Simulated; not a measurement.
# Two states of MgCrF6

```yaml
crystal:
  lattice:
    - [2.53410, 1.46306, 4.36137]
    - [-2.53410, 1.46306, 4.36137]
    - [0.00000, -2.92612, 4.36137]
  atoms:
    - { symbol: Cr, position: [0.00000, 0.00000, 0.00000] }
    - { symbol: F, position: [0.24500, 0.65500, 0.86000] }
    - { symbol: F, position: [0.86000, 0.24500, 0.65500] }
    - { symbol: F, position: [0.65500, 0.86000, 0.24500] }
    - { symbol: F, position: [0.75500, 0.34500, 0.14000] }
    - { symbol: F, position: [0.14000, 0.75500, 0.34500] }
    - { symbol: F, position: [0.34500, 0.14000, 0.75500] }
    - { symbol: Mg, position: [0.50000, 0.50000, 0.50000] }
```

Level: r2SCAN; 500 eV; 4×4×4 Γ-centred mesh; gaussian occupations (width 0.0119 eV); the program, fixed geometry.

State A: Cr1 up (collinear spin). State B: no moments (no spin polarisation).

Problem. Compare the two self-consistent states.

Solution. State A is lower by 216.5 meV an atom at zero smearing.

```json
{"state": "A", "free energy (meV/atom)": "0.0", "largest moment in a small sphere (μB)": "1.65", "net moment (μB/cell)": "2.00", "gap on mesh (eV)": "0.63", "pressure (GPa)": "-1.2", "largest force (eV/Å)": "0.72"}
{"state": "B", "free energy (meV/atom)": "216.4", "largest moment in a small sphere (μB)": "0.00", "net moment (μB/cell)": "0.00", "gap on mesh (eV)": "metal", "pressure (GPa)": "-2.2", "largest force (eV/Å)": "0.81"}
```

Origin: a database entry at a rescaled volume. Caveats: the Fermi level lies in a narrow band between gaps, which spin or distortion may split; the k mesh is coarse if the cell is a metal.

Time and hardware: of two timed runs behind this (inputs of 8 atoms), the shorter took 75 s of wall time and the longer 1.9 min, on one thread (processor not recorded). The program was a development build.
